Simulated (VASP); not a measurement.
Runs of VASP 6.6.1 on AlAs. It takes space group F-43m (No. 216, cubic). Conventional cell: a = 5.661 Å, b = 5.661 Å, c = 5.661 Å, α = 90.00°, β = 90.00°, γ = 90.00°. Around As (site symmetry -43m) lie 4 Al at 2.45 Å. Around Al (site symmetry -43m) lie 4 As at 2.45 Å. 

```csv
task,level,spin,cell,k mesh,cutoff (eV),smearing,grid for exact exchange (PRECFOCK),screening parameter,mesh quality,gap on the mesh (eV),pressure (GPa)
relaxation of cell and atoms,HSE06,off,relaxed,4 × 4 × 4,600,fermi-dirac 0.05 eV,Normal,0.2 1/A,coarse,2.14,0.0
band structure,HSE06,off,as given,4 × 4 × 4,520,fermi-dirac 0.05 eV,Fast,0.2 1/A,coarse,2.12,0.9
single point,PBE,off,as given,8 × 8 × 8,520,gaussian 0.017 eV,-,-,not flagged,(a),2.8
single point,HSE06,"SOC, no magnetisation",as given,4 × 4 × 4,520,fermi-dirac 0.05 eV,Normal,0.2 1/A,coarse,-,0.9
```

Alike in all rows: potentials or basis VASP PAW PBE potentials, release 64 (As, Al).

Problem. Fill in the values left out.

Solution. (a) 1.43.

Caveats: some runs use coarse meshes; the PAW data sets were made with another functional, which shifts forces and pressure a little (some runs).

A k mesh can miss the band edges, and rows without SOC leave out spin-orbit coupling on As.

Wall time of the runs with 2 atoms in the input: PBE single point, 6.7 s; HSE06 cell relaxation, 2 min; HSE06 band structure, 3.8 min; HSE06 single point with spin-orbit coupling, 4.6 min. They ran on one MPI rank of Intel Xeon 6975P-C (Granite Rapids). Launch command of the longest: `mpirun -np 1 vasp_ncl > vasp.out`. This isn't a like-for-like benchmark. The hosts were shared, so the times are rough.
